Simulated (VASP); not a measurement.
Input of a VASP 6.6.1 run:

The input INCAR:

```
PREC     = Accurate       # precision mode
ENCUT    = 600            # plane-wave cutoff, eV
EDIFF    = 1E-7           # SCF threshold, eV
ISMEAR   = 0              # smearing method
SIGMA    = 0.02           # smearing width, eV
LREAL    = F              # projectors in reciprocal space
LASPH    = T              # aspherical terms in the spheres
NELM     = 80             # most SCF steps
ALGO     = Normal         # electronic algorithm
ISIF     = 3              # what is computed and relaxed
LWAVE    = F              # write WAVECAR
LCHARG   = F              # write CHGCAR
GGA      = PE             # functional
IBRION   = 2              # ionic algorithm
NSW      = 100            # ionic steps
EDIFFG   = -0.005         # ionic threshold
```

Contents of KPOINTS:

```
Automatic mesh
0
Gamma
  6 6 6
```

File POSCAR:

```
CsPbF3
1.0
    4.9053882684      0.0000000000      0.0000000000
    0.0000000000      4.9053882684      0.0000000000
    0.0000000000      0.0000000000      4.9053882684
Cs Pb F
1 1 3
Direct
    0.5000000000      0.5000000000      0.5000000000
    0.0000000000      0.0000000000      0.0000000000
    0.5000000000      0.0000000000      0.0000000000
    0.0000000000      0.5000000000      0.0000000000
    0.0000000000      0.0000000000      0.5000000000
```

Potentials or basis: VASP PAW PBE potentials, release 64 (Cs_sv, Pb_d, F).

Command:

```console
$ cat potpaw_PBE.64/Cs_sv/POTCAR potpaw_PBE.64/Pb_d/POTCAR potpaw_PBE.64/F/POTCAR > POTCAR
$ mpirun -np 1 vasp_std > vasp.out
```

Predict the relaxed volume.

23.54 Å³/atom.

Predict the band gap on the k mesh.

2.95 eV, direct.

Estimate the space group after relaxing (to 0.05 Å).

Pm-3m (No. 221).

Final structure:
```xyz
5
Lattice="4.9006 0.0000 0.0000 0.0000 4.9006 0.0000 0.0000 0.0000 4.9006" Properties=species:S:1:pos:R:3 pbc="T T T"
Cs    2.4503    2.4503    2.4503
Pb    0.0000    0.0000    0.0000
F     2.4503    0.0000    0.0000
F     0.0000    2.4503    0.0000
F     0.0000    0.0000    2.4503
```

Caveat: spin-orbit coupling is left out, which as a rule narrows the gap of such compounds by several tenths of an eV. A k mesh can miss the band edges.

Cost: the PBE cell relaxation behind this (5 atoms in its input) took 75 s of wall time on one MPI rank of Intel Xeon 6975P-C (Granite Rapids). The host was shared, so the time is rough.
